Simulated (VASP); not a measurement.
# HgS: band structure

HgS, P3_221 (no. 154), 6 atoms in the cell. TB-mBJ; PAW potentials Hg, S (PBE set).

What the run is for: bands; k points a path segment: 32; Route: KPOINTS_OPT.

## Input

INCAR.step1:
```
SYSTEM = HgS
ISMEAR = 0 ; SIGMA = 0.03
LWAVE = .TRUE. ; LCHARG = .FALSE.
NBANDS = 53 ; PREC = Accurate
LASPH = .TRUE. ; LREAL = .FALSE.
ALGO = Normal ; EDIFF = 1E-7
NELM = 120 ; GGA_COMPAT = .FALSE.
ENCUT = 520 ; EFERMI = MIDGAP
GGA = PE ; KPAR = 2
```

INCAR.step2, as INCAR.step1 but for:
```
- LWAVE = .TRUE.
- GGA = PE
+ METAGGA = MBJ
+ LWAVE = .FALSE.
+ LMIXTAU = .TRUE.
+ ISTART = 1
```

KPOINTS:
```
Automatic mesh
0
Gamma
  8 8 3
  0 0 0
```

KPOINTS_OPT:
```
path GMKGALHA,LM,KH
32
line-mode
reciprocal
 0.0000000000  0.0000000000  0.0000000000  G
 0.5000000000  0.0000000000  0.0000000000  M

 0.5000000000  0.0000000000  0.0000000000  M
 0.3333333333  0.3333333333  0.0000000000  K

 0.3333333333  0.3333333333  0.0000000000  K
 0.0000000000  0.0000000000  0.0000000000  G

 0.0000000000  0.0000000000  0.0000000000  G
 0.0000000000  0.0000000000  0.5000000000  A

 0.0000000000  0.0000000000  0.5000000000  A
 0.5000000000  0.0000000000  0.5000000000  L

 0.5000000000  0.0000000000  0.5000000000  L
 0.3333333333  0.3333333333  0.5000000000  H

 0.3333333333  0.3333333333  0.5000000000  H
 0.0000000000  0.0000000000  0.5000000000  A

 0.5000000000  0.0000000000  0.5000000000  L
 0.5000000000  0.0000000000  0.0000000000  M

 0.3333333333  0.3333333333  0.0000000000  K
 0.3333333333  0.3333333333  0.5000000000  H
```

POSCAR:
```
HgS
1.0
    4.1450000000      0.0000000000      0.0000000000
   -2.0725000000      3.5896752987      0.0000000000
    0.0000000000      0.0000000000      9.4960000000
Hg S
3 3
Direct
    0.2802000000      0.2802000000      0.0000000000
    0.0000000000      0.7198000000      0.3333333333
    0.7198000000      0.0000000000      0.6666666667
    0.5111000000      0.5111000000      0.5000000000
    0.0000000000      0.4889000000      0.8333333333
    0.4889000000      0.0000000000      0.1666666667
```

Commands (each step's output is kept before the next begins):
```
cat potpaw_PBE.64/Hg/POTCAR potpaw_PBE.64/S/POTCAR > POTCAR
cp INCAR.step1 INCAR
mpirun -np 2 vasp_std > vasp.out
cp INCAR.step2 INCAR
mpirun -np 2 vasp_std > vasp.out
```

## Result

- Smallest gap over path and mesh (eV): 2.070
- Fermi level (eV): 3.566

Limits: Spin-orbit coupling is off, though it shifts bands of the heavy elements by a tenth of an eV or more.

VASP 6.6.1 took 484 s on 2 cores (Intel Xeon 6975P-C (Granite Rapids)), a shared host.
